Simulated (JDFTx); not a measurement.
CuCl under changes of volume

One of the cells (21.250 Å³/atom); the others are scaled copies at fixed shape and fractional positions:

```
CELL_PARAMETERS angstrom
3.91000 0.00000 0.00000
-1.95500 3.38616 0.00000
0.00000 0.00000 6.42000
ATOMIC_POSITIONS crystal
Cu 0.66667 0.33333 0.50000
Cu 0.33333 0.66667 0.00000
Cl 0.66667 0.33333 0.88500
Cl 0.33333 0.66667 0.38500
```

* Program: JDFTx 1.7.0 (patched build)
* Functional: PBEsol
* Potentials or basis: PseudoDojo-SR-PBEsol-0.4.1-standard with smoothed tails
* Cutoff: 1252 eV
* Density cutoff: 10014 eV
* k mesh: 8 × 8 × 4
* Occupations: fermi-dirac, width 0.05 eV
* Spin: no spin polarisation

| volume (Å³/atom) | energy over the lowest point (meV/atom) | pressure (GPa) | gap on the mesh (eV) | largest force (eV/Å) |
| --- | --- | --- | --- | --- |
| 19.975 | 0.00 | -3.8 | 0.43 | 0.080 |
| 20.400 | 11.11 | -4.6 | 0.39 | 0.060 |
| 20.825 | 24.27 | -5.3 | 0.36 | 0.042 |
| 21.250 | 39.20 | -5.9 | 0.33 | 0.025 |
| 21.675 | 55.65 | -6.5 | 0.31 | 0.010 |
| 22.100 | ? | ? | ? | ? |
| 22.525 | 92.29 | -7.3 | 0.26 | 0.017 |

What does the run at 22.100 Å³/atom give?

Energy over the lowest point 73.41 meV/atom; pressure -6.9 GPa; gap on the mesh 0.28 eV; largest force 0.004 eV/Å.

Worked out: A Birch-Murnaghan fit of order 3 (a polynomial in V^(-2/3)) to the other rows has no minimum within the range. It gives 73.41 meV/atom at 22.100 Å³/atom, against the run's 73.41, and -dE/dV = -6.9 GPa, against -6.9. A straight line through the other rows of the gap, of slope -1.39 eV per unit of ln V (its deformation potential), gives 0.28 eV, against the run's 0.28.

Energies are extrapolated to zero smearing.

Cost: 7 timed runs behind this (PBEsol equation of state; inputs of 4 atoms) needed 2.6 to 3.1 min of wall time each (median 2.8 min), on one thread of AMD EPYC 9R45 (Zen 5). Launch command: `jdftx -c 1 -i CuCl.in -o CuCl.out`. The hosts were shared with other jobs, which can slow a run.
